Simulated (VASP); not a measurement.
Runs of VASP 6.6.1 on Be2B. Symmetry: Fm-3m, No. 225, cubic system. Conventional cell: a = 4.507 Å, b = 4.507 Å, c = 4.507 Å, α = 90.00°, β = 90.00°, γ = 90.00°. Around Be (site symmetry -43m) lie 4 B at 1.95 Å. B (site symmetry m-3m) is surrounded by 8 Be at 1.95 Å. 

```tsv
task	cell	cutoff (eV)	smearing	gap on the mesh (eV)	pressure (GPa)	relaxed volume (Å³/atom)
single point	cell and atoms relaxed tightly for response	520	fermi-dirac 0.15 eV	none	0.4	-
relaxation of cell and atoms	relaxed from: cell and atoms relaxed tightly for response	600	fermi-dirac 0.15 eV	none	0.0	7.65
relaxation of cell and atoms	relaxed	600	gaussian 0.1 eV	none	0.0	7.65
single point	as given	520	gaussian 0.1 eV	none	(a)	-
```

Alike in all rows: level LDA; potentials or basis VASP PAW LDA potentials, release 64 (Be, B); no spin polarisation; k mesh 16 × 16 × 16.

Question: Estimate the missing entries.

Answer: (a) 0.3.

A gap of «none» marks a metal or a gap under the smearing width.

Timing: 4 timed runs behind this (inputs of 3 atoms) took 21 to 48 s of wall time each, on one MPI rank of Intel Xeon Platinum 8559C (Emerald Rapids). The hosts were shared with other jobs, which can slow a run.
